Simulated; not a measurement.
Write the native input for the program that does the following.

```
Task                : phonons
Functional          : PBEsol
Potentials or basis : all-electron PAW datasets made for the crystal
Cutoff              : 320 eV (chosen from the basis error)
k mesh              : 9 × 9 × 9
Occupations         : fermi-dirac, width 0.05 eV
Spin                : no spin polarisation
```

The system is BW.

```
W B
1.0
     1.58091   -4.24112    0.00000
     1.58091    4.24112    0.00000
     0.00000    0.00000    3.09513
W B
2 2
Direct
  0.14461 0.85539 0.25000
  0.85539 0.14461 0.75000
  0.43898 0.56102 0.25000
  0.56102 0.43898 0.75000
```

The cell comes from a database or a generator and needn't be the stable form of this composition.

The input as run:

input.yaml

```yaml
crystal:
  lattice:
    - [1.58090606, -4.24111568, 0.0]
    - [1.58090606, 4.24111568, 0.0]
    - [0.0, 0.0, 3.0951265]
  atoms:
    - { symbol: W, position: [0.14461477, 0.85538523, 0.25] }
    - { symbol: W, position: [0.85538523, 0.14461477, 0.75] }
    - { symbol: B, position: [0.43897816, 0.56102184, 0.25] }
    - { symbol: B, position: [0.56102184, 0.43897816, 0.75] }
kpoints:
  mp_grid: { grid: [9, 9, 9] }
scf:
  occupations: { method: fermi_dirac, width: 0.05 }
hamiltonian:
  xc: pbesol
  pseudopotentials: { kind: all_electron, datasets: crystal }
output: {}
phonons:
  method: fd
  supercell: [1, 1, 1]
```

Potentials or basis: all-electron PAW datasets made for the crystal.

Run with:

```bash
$ dft run input.yaml --threads 2 --pin off --max-ram 6144MiB --backend cpu --events-out ev --progress --plain --runs-dir out
```

It gave:

| Quantity | Value |
| --- | --- |
| Largest force | 0.037 eV/Å |
| Band gap on the k mesh | none (metal or under the smearing width) |
| Highest phonon frequency at Γ | 658 cm⁻¹ |

Caveat: a metal's response needs a denser mesh.

It took 20 min on 2 threads of Intel(R) Xeon(R) Processor @ 2.50GHz (Skylake/Cascade Lake), with other jobs on the host, peak memory 2.6 GiB.
